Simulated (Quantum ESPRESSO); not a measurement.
# SnSe2 (P-3m1) in Quantum ESPRESSO: settings compared

Aim: see how the results for SnSe2 move with the level of theory and the settings. Levels: LDA, PBE. Tasks: single point, equation of state, band structure.

Program: Quantum ESPRESSO 7.5. These are calculated values, not measurements. Logs are shortened: lines on timing, memory, paths and dates and some standing lists are left out, and cuts for length are marked.

**1. Starting point**

The structure is trigonal, space group P-3m1 (No. 164). The conventional cell has a = 3.811 Å, b = 3.811 Å, c = 6.136 Å, α = 90.00°, β = 90.00°, γ = 120.00°. Sn (site symmetry -3m) has 6 Se at 2.68 Å as nearest neighbours. Around Se (site symmetry 3m) lie 3 Sn at 2.68 Å.

**2. Single point, LDA, 24.18 Å³/atom**

pw.in

```
&CONTROL
  calculation = 'scf'
  prefix = 'pwscf'
  outdir = './tmp'
  pseudo_dir = './pseudo'
  tprnfor = .true.
  tstress = .true.
  disk_io = 'nowf'
/
&SYSTEM
  ibrav = 0
  nat = 3
  ntyp = 2
  ecutwfc = 86
  nbnd = 32
  occupations = 'smearing'
  smearing = 'fd'
  degauss = 0.00367493
/
&ELECTRONS
  conv_thr = 6d-10
  electron_maxstep = 120
  mixing_beta = 0.5
/
ATOMIC_SPECIES
Sn   118.7100 Sn.upf
Se    78.9710 Se.upf
CELL_PARAMETERS angstrom
   3.7332026603    0.0000000000    0.0000000000
  -1.8666013302    3.2330483413    0.0000000000
   0.0000000000    0.0000000000    6.0107403631
ATOMIC_POSITIONS crystal
Sn     0.0000000000    0.0000000000    0.0000000000
Se     0.6666666667    0.3333333333    0.7510000000
Se     0.3333333333    0.6666666667    0.2490000000
K_POINTS automatic
8 8 5 0 0 0
```

Potentials or basis: PseudoDojo 0.4.1 SR LDA standard.

The run is started by

```bash
$ OMP_NUM_THREADS=1 pw.x -in pw.in > pw.out
```

pw.out:

```text
This program is part of the open-source Quantum ESPRESSO suite
     for quantum simulation of materials; please cite
[... 9 lines left out ...]
     --------------------
     sticks:   dense  smooth     PW     G-vecs:    dense   smooth      PW
     Sum        1177    1177    337                52795    52795    7979

     Using Slab Decomposition

     bravais-lattice index     =            0
     lattice parameter (alat)  =       7.0547  a.u.
     unit-cell volume          =     489.5740 (a.u.)^3
     number of atoms/cell      =            3
     number of atomic types    =            2
     number of electrons       =        46.00
     number of Kohn-Sham states=           32
     kinetic-energy cutoff     =      86.0000  Ry
     charge density cutoff     =     344.0000  Ry
     scf convergence threshold =      6.0E-10
     mixing beta               =       0.5000
     number of iterations used =            8  plain     mixing
     Exchange-correlation= SLA  PW   NOGX NOGC
                           (   1   4   0   0   0   0   0)

     celldm(1)=   7.054731  celldm(2)=   0.000000  celldm(3)=   0.000000
     celldm(4)=   0.000000  celldm(5)=   0.000000  celldm(6)=   0.000000

     crystal axes: (cart. coord. in units of alat)
               a(1) = (   1.000000   0.000000   0.000000 )
               a(2) = (  -0.500000   0.866025   0.000000 )
               a(3) = (   0.000000   0.000000   1.610076 )

     reciprocal axes: (cart. coord. in units 2 pi/alat)
               b(1) = (  1.000000  0.577350 -0.000000 )
               b(2) = (  0.000000  1.154701  0.000000 )
               b(3) = (  0.000000 -0.000000  0.621089 )

     PseudoPot. # 1 for Sn read from file:
     Sn.upf
     Pseudo is Norm-conserving + core correction, Zval = 14.0
     Generated using ONCVPSP code by D. R. Hamann
     Using radial grid of 1608 points,  6 beta functions with:
                l(1) =   0
                l(2) =   0
                l(3) =   1
                l(4) =   1
                l(5) =   2
                l(6) =   2

     PseudoPot. # 2 for Se read from file:
     Se.upf
     Pseudo is Norm-conserving + core correction, Zval = 16.0
     Generated using ONCVPSP code by D. R. Hamann
     Using radial grid of 1198 points,  6 beta functions with:
                l(1) =   0
                l(2) =   0
                l(3) =   1
                l(4) =   1
                l(5) =   2
                l(6) =   2

     atomic species   valence    mass     pseudopotential
     Sn               14.00   118.71000     Sn( 1.00)
     Se               16.00    78.97100     Se( 1.00)

     12 Sym. Ops., with inversion, found

   Cartesian axes

     site n.     atom                  positions (alat units)
         1        Sn     tau(   1) = (   0.0000000   0.0000000   0.0000000  )
         2        Se     tau(   2) = (   0.5000000   0.2886751   1.2091671  )
         3        Se     tau(   3) = (  -0.0000000   0.5773503   0.4009089  )

     number of k points=    40  Fermi-Dirac smearing, width (Ry)=  0.0037
                       cart. coord. in units 2pi/alat
        k(    1) = (   0.0000000   0.0000000   0.0000000), wk =   0.0062500
        k(    2) = (   0.0000000   0.0000000   0.1242177), wk =   0.0125000
        k(    3) = (   0.0000000   0.0000000   0.2484355), wk =   0.0125000
        k(    4) = (   0.0000000   0.1443376   0.0000000), wk =   0.0375000
        k(    5) = (   0.0000000   0.1443376   0.1242177), wk =   0.0375000
        k(    6) = (   0.0000000   0.1443376   0.2484355), wk =   0.0375000
[... 32 lines left out ...]
        k(   39) = (  -0.1250000   0.5051815  -0.1242177), wk =   0.0750000
        k(   40) = (  -0.1250000   0.5051815  -0.2484355), wk =   0.0750000

     Dense  grid:    52795 G-vectors     FFT dimensions: (  45,  45,  72)

     Initial potential from superposition of free atoms

     starting charge      45.9986, renormalised to      46.0000
     Starting wfcs are   27 randomized atomic wfcs +    5 random wfcs

     Self-consistent Calculation

     iteration #  1     ecut=    86.00 Ry     beta= 0.50
     Davidson diagonalization with overlap
     ethr =  1.00E-02,  avg # of iterations =  5.9

     Threshold (ethr) on eigenvalues was too large:
     Diagonalizing with lowered threshold

     Davidson diagonalization with overlap
     ethr =  1.50E-04,  avg # of iterations =  4.4

     total energy              =    -641.93152476 Ry
     estimated scf accuracy    <       0.06855595 Ry

     iteration #  2     ecut=    86.00 Ry     beta= 0.50
     Davidson diagonalization with overlap
     ethr =  1.49E-04,  avg # of iterations =  2.0

     total energy              =    -641.94201216 Ry
     estimated scf accuracy    <       0.01224462 Ry

     iteration #  3     ecut=    86.00 Ry     beta= 0.50
     Davidson diagonalization with overlap
     ethr =  2.66E-05,  avg # of iterations =  3.2

     total energy              =    -641.94421073 Ry
     estimated scf accuracy    <       0.00276723 Ry
[... 26 lines left out ...]
     total energy              =    -641.94457115 Ry
     estimated scf accuracy    <       0.00000001 Ry

     iteration #  8     ecut=    86.00 Ry     beta= 0.50
     Davidson diagonalization with overlap
     ethr =  2.75E-11,  avg # of iterations =  2.4

     total energy              =    -641.94457116 Ry
     estimated scf accuracy    <          1.4E-09 Ry

     iteration #  9     ecut=    86.00 Ry     beta= 0.50
     Davidson diagonalization with overlap
     ethr =  3.13E-12,  avg # of iterations =  2.0

     End of self-consistent calculation

          k = 0.0000 0.0000 0.0000 (  6657 PWs)   bands (ev):

   -37.8486 -37.8486 -37.8486 -37.8486 -37.7961 -37.7961 -37.7953 -37.7953
   -37.7759 -37.7756 -12.0531 -12.0531 -11.9943 -11.9775 -11.9775  -5.3090
    -3.2823   2.9026   8.4818   8.4818   8.8320   8.8320   9.2816  10.4010
    12.0954  13.9108  13.9108  17.3898  18.2831  18.2831  19.0649  19.4098

          k = 0.0000 0.0000 0.1242 (  6609 PWs)   bands (ev):

   -37.8486 -37.8486 -37.8486 -37.8486 -37.7961 -37.7961 -37.7953 -37.7953
   -37.7759 -37.7756 -12.0531 -12.0531 -11.9942 -11.9775 -11.9775  -5.2526
    -3.4131   3.2283   8.2999   8.4411   8.4411   8.8982   8.8982  11.1229
    12.1166  13.7993  13.7993  17.6312  18.0141  18.0141  18.2628  19.8687

          k = 0.0000 0.0000 0.2484 (  6586 PWs)   bands (ev):

   -37.8486 -37.8486 -37.8486 -37.8486 -37.7959 -37.7959 -37.7955 -37.7955
   -37.7758 -37.7757 -12.0531 -12.0531 -11.9941 -11.9775 -11.9775  -5.1460
    -3.6323   3.8906   7.1392   8.3932   8.3932   8.9888   8.9888  11.7480
    12.1223  13.6286  13.6286  17.5021  17.6960  17.6960  18.1440  19.9685
[... 248 lines left out ...]
   -37.8485 -37.8484 -37.8479 -37.8478 -37.7962 -37.7960 -37.7957 -37.7954
   -37.7753 -37.7753 -12.1227 -12.0351 -12.0022 -11.9577 -11.9465  -3.4537
    -2.7268   1.7099   4.2998   5.8698   6.2845   8.0943   8.5129  10.8572
    13.9146  14.4889  15.1525  15.8637  18.8051  20.2082  20.4551  21.3180

          k =-0.1250 0.5052-0.2484 (  6591 PWs)   bands (ev):

   -37.8485 -37.8484 -37.8479 -37.8478 -37.7961 -37.7959 -37.7958 -37.7956
   -37.7753 -37.7753 -12.1228 -12.0351 -12.0023 -11.9577 -11.9464  -3.3863
    -2.7876   1.6512   4.1110   5.7797   6.5662   8.2854   8.7978  10.8605
    13.6835  14.5238  15.1423  15.4375  18.4287  19.6358  20.3031  20.9879

     the Fermi energy is     9.6494 ev

!    total energy              =    -641.94457116 Ry
     estimated scf accuracy    <          1.9E-11 Ry
     smearing contrib. (-TS)   =      -0.00000283 Ry
     internal energy E=F+TS    =    -641.94456833 Ry

     The total energy is F=E-TS. E is the sum of the following terms:
     one-electron contribution =    -342.65878278 Ry
     hartree contribution      =     187.93955841 Ry
     xc contribution           =    -139.07012699 Ry
     ewald contribution        =    -348.15521698 Ry

     convergence has been achieved in   9 iterations

     Forces acting on atoms (cartesian axes, Ry/au):

     atom    1 type  1   force =     0.00000000    0.00000000    0.00000000
     atom    2 type  2   force =     0.00000000    0.00000000   -0.04475825
     atom    3 type  2   force =     0.00000000    0.00000000    0.04475825

     Total force =     0.063298     Total SCF correction =     0.000022

     Computing stress (Cartesian axis) and pressure

          total   stress  (Ry/bohr**3)                   (kbar)     P=       61.40
   0.00038615   0.00000000   0.00000000           56.80        0.00        0.00
   0.00000000   0.00038615  -0.00000000            0.00       56.80       -0.00
   0.00000000  -0.00000000   0.00047995            0.00       -0.00       70.60

=------------------------------------------------------------------------------=
   JOB DONE.
=------------------------------------------------------------------------------=
```

Run time: 2.1 min. Hardware: 1 thread of Arm Neoverse V2, shared host; peak memory 0.21 GiB.

Results:

| Item | Value |
| --- | --- |
| Free energy | -8734.1008 eV |
| Pressure | 6.1 GPa |
| Largest force | 1.151 eV/Å |
| Band gap on the k mesh | 0.72 eV, indirect (least direct gap 1.12 eV) |

Caveat: spin-orbit coupling is left out, which moves the levels of the heavy elements; an odd mesh through Γ misses points on the zone boundary, where band edges often lie; forces of over 1 eV/Å show positions far from the minimum, so gaps and moduli don't describe the material at rest.

**3. Single point, LDA, 24.70 Å³/atom**

Edit pw.in of step 2 so:

```diff
@@ -28,5 +28,5 @@
 CELL_PARAMETERS angstrom
-   3.7332026603    0.0000000000    0.0000000000
-  -1.8666013302    3.2330483413    0.0000000000
-   0.0000000000    0.0000000000    6.0107403631
+   3.7594936861    0.0000000000    0.0000000000
+  -1.8797468431    3.2558170375    0.0000000000
+   0.0000000000    0.0000000000    6.0530709152
 ATOMIC_POSITIONS crystal
```

Potentials or basis: PseudoDojo 0.4.1 SR LDA standard.

The run is started by

```bash
$ OMP_NUM_THREADS=1 pw.x -in pw.in > pw.out
```

It took 2.1 min on 1 thread of Arm Neoverse V2, shared host; peak memory 0.21 GiB.

It converged, with:

```
Free energy            : -8734.1505 eV
Pressure               : 4.2 GPa
Largest force          : 0.914 eV/Å
Band gap on the k mesh : 0.70 eV, indirect (least direct gap 1.02 eV)
```

Caveat: spin-orbit coupling is left out, which moves the levels of the heavy elements; an odd mesh through Γ misses points on the zone boundary, where band edges often lie.

[end of part 1 of 2]
